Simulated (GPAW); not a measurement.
Runs of GPAW 26.7.0 on Ir. Symmetry: Fm-3m, No. 225, cubic system. The conventional cell has a = 3.831 Å, b = 3.831 Å, c = 3.831 Å, α = 90.00°, β = 90.00°, γ = 90.00°. Ir (site symmetry m-3m) is surrounded by 12 Ir at 2.71 Å. 

```tsv
task	level	potentials or basis	cell	k mesh	cutoff (eV)	optimizer	fmax	max steps	convergence	response ecut	mesh quality	gap on the mesh (eV)	pressure (GPa)	relaxed volume (Å³/atom)
relaxation of cell and atoms	PBEsol+D3(BJ)+ATM	PAW data sets generated in the run's folder for this functional, pw	relaxed	12 × 12 × 12	600	BFGS	0.02 eV/Å	60	density=1e-05 forces=0.0001	-	not flagged	none	-0.1	13.78
G0W0 quasiparticle levels	LDA	the program's PAW data sets (release 1.2.1) made for this functional, pw	as given	6 × 6 × 6	400	-	-	-	-	200 eV	coarse	none	-	-
relaxation of cell and atoms	PBEsol+D3(BJ)	PAW data sets generated in the run's folder for this functional, pw	relaxed	12 × 12 × 12	600	BFGS	0.02 eV/Å	60	density=1e-05 forces=0.0001	-	not flagged	none	-0.2	13.70
relaxation of cell and atoms	PBEsol	PAW data sets generated in the run's folder for this functional, pw	relaxed	12 × 12 × 12	600	BFGS	0.02 eV/Å	60	density=1e-05 forces=0.0001	-	not flagged	none	0.0	(a)
relaxation of cell and atoms	PBEsol+D4	PAW data sets generated in the run's folder for this functional, pw	relaxed	12 × 12 × 12	600	BFGS	0.02 eV/Å	60	density=1e-05 forces=0.0001	-	not flagged	none	-0.1	13.80
```

Alike in all rows: no spin polarisation; smearing fermi-dirac 0.05 eV.

Problem. Fill in the values left out.

Solution. (a) 13.99.

Caveats: some runs use coarse meshes; the real-space grid changes only in steps as the cell moves (some runs); pairwise dispersion overbinds metals, which lowers pressure and volume (some runs); G0W0 is unreliable with partly filled bands (some runs); the long-wavelength limit can be off by several per cent where d states take part (some runs).

A k mesh can miss the band edges, and the runs leave out spin-orbit coupling on Ir.

A gap of «none» marks a metal or a gap under the smearing width.

Run times: 5 timed runs behind this took 16 s to 1.7 min of wall time each (median 19 s), on one thread of AMD EPYC 9R45 (Zen 5) or Arm Neoverse V2. Of these: PBEsol cell relaxation, 16 s; PBEsol+D3(BJ) cell relaxation, 18 s; PBEsol+D4 cell relaxation, 20 s. The times give a sense of scale, and aren't a controlled comparison. The hosts were shared with other jobs, which can slow a run.
